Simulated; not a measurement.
**YHg: computed properties**

The calculation used DFT PBEsol, scalar-relativistic, plane waves, PAW.

Settings: cutoff 420 eV, Γ-centred mesh 12×12×12 on the computed 2-atom cell, Gaussian smearing of 0.10 eV; no spin polarisation.

The structure is relaxed at this level of theory with its symmetry kept. Whether it is the stable form of this composition wasn't checked.

```cif
data_structure
_symmetry_space_group_name_H-M 'Pm-3m'
_symmetry_Int_Tables_number 221
_cell_length_a 3.6660
_cell_length_b 3.6660
_cell_length_c 3.6660
_cell_angle_alpha 90.000
_cell_angle_beta 90.000
_cell_angle_gamma 90.000
_cell_volume 49.27
loop_
_atom_site_label
_atom_site_type_symbol
_atom_site_symmetry_multiplicity
_atom_site_Wyckoff_symbol
_atom_site_fract_x
_atom_site_fract_y
_atom_site_fract_z
_atom_site_occupancy
Y1 Y 1 b 0.50000 0.50000 0.50000 1
Hg1 Hg 1 a 0.00000 0.00000 0.00000 1
```

| Property | Result |
| --- | --- |
| Space group | Pm-3m (No. 221) |
| Volume per atom | 24.63 Å³ |
| Formation energy from the elements' standard states (Br, Hg as crystals; uncorrected) | -0.611 eV/atom |
| Kohn–Sham band gap | none (metal) |
| Density of states at the Fermi level | 2.14 states/eV per cell |
| Löwdin character within 0.5 eV of the Fermi level | Y 4d 79 %, unprojected 15 % |
| Bulk modulus | 74 GPa |
| Its pressure derivative | 4.3 |
| Bader charges (e) | Y (1 in the cell) 1.50, Hg (1 in the cell) -1.50 |

Spin-orbit coupling is left out, which matters for the bands of heavy elements.

Cost: 11 of the runs behind this took 1.7 to 18 s of wall time each (median 3.3 s), on 1 to 4 threads of Arm Neoverse V2 (where recorded). For example: PBEsol single point (8 runs), 2.5 to 18 s each on one thread; PBEsol cell relaxation, 17 s on one thread. The times give a sense of scale, and aren't a controlled comparison. Some hosts were shared with other jobs. The program was a development build.
